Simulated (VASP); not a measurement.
# FeS2 (Pnnm) in VASP: notebook, part 2 of 2

VASP 6.6.1.

### Step 3. Relaxation of cell and atoms, BLYP+D3(BJ)

This run uses another cell than the first one, of 13.61 Å³/atom.

The input, INCAR:

```
PREC = Accurate ; ENCUT = 600
EDIFF = 1E-7 ; ISMEAR = 0
SIGMA = 0.02 ; LREAL = F
LASPH = T ; NELM = 120
ALGO = Normal ; ISIF = 3
LWAVE = F ; LCHARG = F
GGA = B5 ; ALDAX = 1.0
AGGAX = 1.0 ; AGGAC = 1.0
ALDAC = 0.0 ; IVDW = 12
VDW_S6 = 1.0 ; VDW_S8 = 2.6996
VDW_A1 = 0.4298 ; VDW_A2 = 4.2359
IBRION = 2 ; NSW = 80
EDIFFG = -0.005 ; GGA_COMPAT = F
NELMIN = 4
```

The input, KPOINTS:

```
Automatic mesh
0
Gamma
  6 4 8
```

The input, POSCAR:

```
FeS2
1.0
    4.4446000000      0.0000000000      0.0000000000
    0.0000000000      5.4246000000      0.0000000000
    0.0000000000      0.0000000000      3.3864000000
Fe S
2 4
Direct
    0.0000000000      0.0000000000      0.0000000000
    0.5000000000      0.5000000000      0.5000000000
    0.2004000000      0.3787000000      0.0000000000
    0.7996000000      0.6213000000      0.0000000000
    0.7004000000      0.1213000000      0.5000000000
    0.2996000000      0.8787000000      0.5000000000
```

Potentials or basis: VASP PAW PBE potentials, release 64 (Fe, S).

On the command line:

```
cat potpaw_PBE.64/Fe/POTCAR potpaw_PBE.64/S/POTCAR > POTCAR
mpirun -np 1 vasp_std > vasp.out
```

OUTCAR:

```text
PREC = Accurate
   ENCUT = 600
   EDIFF = 1E-7
   ISMEAR = 0
   LREAL = F
   LASPH = T
   NELM = 120
   ISIF = 3
   GGA = B5
   IVDW = 12
   IBRION = 2
   NSW = 80
   EDIFFG = -0.005
   NELMIN = 4
 IVDW          = 12

 ion  position               nearest neighbor table
   1  0.000  0.000  0.000-   3 2.24   4 2.24   5 2.25   6 2.25   5 2.25   6 2.25
   2  0.500  0.500  0.500-   5 2.24   6 2.24   3 2.25   4 2.25   3 2.25   4 2.25
   3  0.200  0.379  0.000-   4 2.21   1 2.24   2 2.25   2 2.25
   4  0.800  0.621  0.000-   3 2.21   1 2.24   2 2.25   2 2.25
   5  0.700  0.121  0.500-   6 2.21   2 2.24   1 2.25   1 2.25
   6  0.300  0.879  0.500-   5 2.21   2 2.24   1 2.25   1 2.25

  LATTYP: Found a simple orthorhombic cell.
 ALAT       =     3.3864000000
 B/A-ratio  =     1.3124852351
 C/A-ratio  =     1.6018781006

  Lattice vectors:

 A1 = (   0.0000000000,   0.0000000000,   3.3864000000)
 A2 = (   4.4446000000,   0.0000000000,   0.0000000000)
 A3 = (   0.0000000000,   5.4246000000,   0.0000000000)

Analysis of symmetry for initial positions (statically):
=====================================================================
 Subroutine PRICEL returns:
 Original cell was already a primitive cell.

 Routine SETGRP: Setting up the symmetry group for a
 simple orthorhombic supercell.

 Subroutine GETGRP returns: Found  8 space group operations
 (whereof  4 operations were pure point group operations)
 out of a pool of  8 trial point group operations.
[... 157 lines left out ...]
 non-spin polarized calculation
 Gauss-broadening in eV      SIGMA  =   0.02
  energy-cutoff  :      600.00
  volume of cell :       81.65
 maximum number of plane-waves:      2768
 NGX is ok and might be reduce to    36
   NGX = 17   NGY = 21   NGZ = 13

--------------------------------------- Ionic step        1  -------------------------------------------

 number of electron      39.9999998 magnetization

 Free energy of the ion-electron system (eV)
  ---------------------------------------------------
  ext. energy  EPLUGINS =         0.00000000
  ---------------------------------------------------
  free energy    TOTEN  =       -31.33868559 eV

  energy without entropy =      -31.33868559  energy(sigma->0) =      -31.33868559

------------------------ aborting loop because EDIFF is reached ----------------------------------------

 Edisp (eV)   -5.19592

 E8    (eV) :    -3.6137
[... 211 lines left out ...]
--------------------------------------- Ionic step        6  -------------------------------------------

 number of electron      39.9999996 magnetization

 Free energy of the ion-electron system (eV)
  ---------------------------------------------------
  ext. energy  EPLUGINS =         0.00000000
  ---------------------------------------------------
  free energy    TOTEN  =       -31.33608616 eV

  energy without entropy =      -31.33608616  energy(sigma->0) =      -31.33608616

 E-fermi :   8.2125     XC(G=0): -11.0389

 val. band max:        8.1225418861   @ k =   0.3333   0.0000   0.1250
 cond. band min:       9.0756599336   @ k =   0.0000   0.5000   0.5000
 fundamental gap:      0.9531180475
 Fermi energy:         8.2125019380

 k-point     1 :       0.0000    0.0000    0.0000
  band No.  band energies     occupation
      1      -8.4762      2.00000
      2      -6.1911      2.00000
      3      -4.3290      2.00000
      4      -3.6348      2.00000
      5       0.6873      2.00000
      6       2.1759      2.00000
[... 637 lines left out ...]
     23       9.9962      0.00000
     24       9.9962      0.00000

 [... further k-points ...]

------------------------ aborting loop because EDIFF is reached ----------------------------------------

 Edisp (eV)   -5.20782

 E8    (eV) :    -3.6218
[... 29 lines left out ...]
  FREE ENERGIE OF THE ION-ELECTRON SYSTEM (eV)
  ---------------------------------------------------
  free  energy   TOTEN  =       -36.5439033168 eV

  energy  without entropy=      -36.5439033168  energy(sigma->0) =      -36.54390332

 reached required accuracy - stopping structural energy minimisation
```

OSZICAR:

```text
N       E                     dE             d eps       ncg     rms          rms(c)
DAV:   1     0.372330774275E+03    0.37233E+03   -0.19903E+04  2880   0.194E+03
DAV:   2     0.175934599943E+02   -0.35474E+03   -0.34861E+03  2880   0.410E+02
DAV:   3    -0.316573964146E+02   -0.49251E+02   -0.48258E+02  4480   0.155E+02
DAV:   4    -0.340002308299E+02   -0.23428E+01   -0.23291E+01  4032   0.337E+01
[... 61 lines left out ...]
DAV:   3    -0.313361061650E+02    0.11369E-03   -0.97098E-04  4640   0.428E-01    0.412E-02
DAV:   4    -0.313360865930E+02    0.19572E-04   -0.75350E-05  4400   0.107E-01    0.118E-02
DAV:   5    -0.313360860187E+02    0.57425E-06   -0.59920E-06  4576   0.178E-02    0.534E-03
DAV:   6    -0.313360861208E+02   -0.10210E-06   -0.69592E-07  3416   0.109E-02    0.220E-03
DAV:   7    -0.313360861618E+02   -0.40984E-07   -0.11639E-07  1832   0.536E-03
   6 F= -.36543903E+02 E0= -.36543903E+02  d E =-.870582E-04
```

Wall time 9.8 min (1 thread of Intel Xeon Platinum 8259CL at 2.50GHz (Skylake/Cascade Lake), shared host); peak memory 0.32 GiB.

Results:

```yaml
Free_energy: -36.5439 eV
Relaxed_volume: 13.58 Å³/atom
Relaxed_cell: a = 4.448 Å, b = 5.419 Å, c = 3.380 Å, α = 90.00°, β = 90.00°, γ = 90.00°
Space_group_after_relaxing_to_0.1_Å: Pnnm (No. 58)
Energy_gained_by_relaxing: 1.5 meV/atom
Ionic_steps: 6
Pressure_after_relaxing: 0.0 GPa
Largest_force_after_relaxing: 0.005 eV/Å
Band_gap_on_the_k_mesh: 0.95 eV (least direct gap 1.25 eV)
Dispersion_energy_per_atom: -0.868 eV
```

Forces in eV/Å, atoms in the order of the input:
```
Fe   0.000  0.000  0.000
Fe   0.000  0.000  0.000
S    0.004  0.003  0.000
S   -0.004 -0.003  0.000
S    0.004 -0.003  0.000
S   -0.004  0.003  0.000
```

The path:
| step | energy change (eV) | largest force (eV/Å) | pressure (GPa) | volume (Å³) |
| --- | --- | --- | --- | --- |
| 1 | 0.0000 | 0.2346 | -0.44 | 81.65 |
| 2 | -0.0076 | 0.0873 | 0.42 | 81.21 |
| 3 | -0.0080 | 0.0495 | 0.66 | 81.09 |
| 4 | -0.0090 | 0.0153 | -0.36 | 81.66 |
| 5 | -0.0092 | 0.0087 | -0.06 | 81.49 |
| 6 | -0.0093 | 0.0045 | 0.00 | 81.46 |

Final structure:
```
CELL_PARAMETERS angstrom
4.44802 0.00000 0.00000
0.00000 5.41880 0.00000
0.00000 0.00000 3.37969
ATOMIC_POSITIONS crystal
Fe 0.00000 0.00000 0.00000
Fe 0.50000 0.50000 0.50000
S 0.20319 0.37605 0.00000
S 0.79681 0.62395 0.00000
S 0.70319 0.12395 0.50000
S 0.29681 0.87605 0.50000
```

Levels at points of the mesh, in eV from the valence-band top:
| k point | band 17 | band 18 | band 19 | band 20 | band 21 | band 22 | band 23 | band 24 |
| --- | --- | --- | --- | --- | --- | --- | --- | --- |
| (0.00, 0.00, 0.00) | -0.91 | -0.73 | -0.69 | -0.42 | 1.26 | 1.47 | 2.72 | 3.14 |
| (0.50, 0.00, 0.00) | -0.64 | -0.64 | -0.05 | -0.05 | 1.91 | 1.91 | 1.96 | 1.96 |
| (0.00, 0.50, 0.00) | -0.78 | -0.78 | -0.29 | -0.29 | 1.22 | 1.22 | 2.48 | 2.48 |
| (0.50, 0.50, 0.00) | -1.06 | -1.06 | -0.83 | -0.83 | 1.44 | 1.44 | 2.08 | 2.08 |
| (0.00, 0.00, 0.50) | -0.84 | -0.84 | -0.37 | -0.37 | 1.58 | 1.58 | 1.78 | 1.78 |
| (0.50, 0.00, 0.50) | -0.72 | -0.72 | -0.32 | -0.32 | 1.58 | 1.58 | 1.95 | 1.95 |
| (0.00, 0.50, 0.50) | -1.33 | -1.33 | -0.35 | -0.35 | 0.95 | 0.95 | 2.33 | 2.33 |
| (0.50, 0.50, 0.50) | -0.55 | -0.55 | -0.33 | -0.33 | 1.68 | 1.68 | 2.15 | 2.15 |

Caveat: the PAW data sets were made with another functional, which shifts forces and pressure a little. Spin polarisation is off, so any magnetic state and its effect on volume and gap are missing.
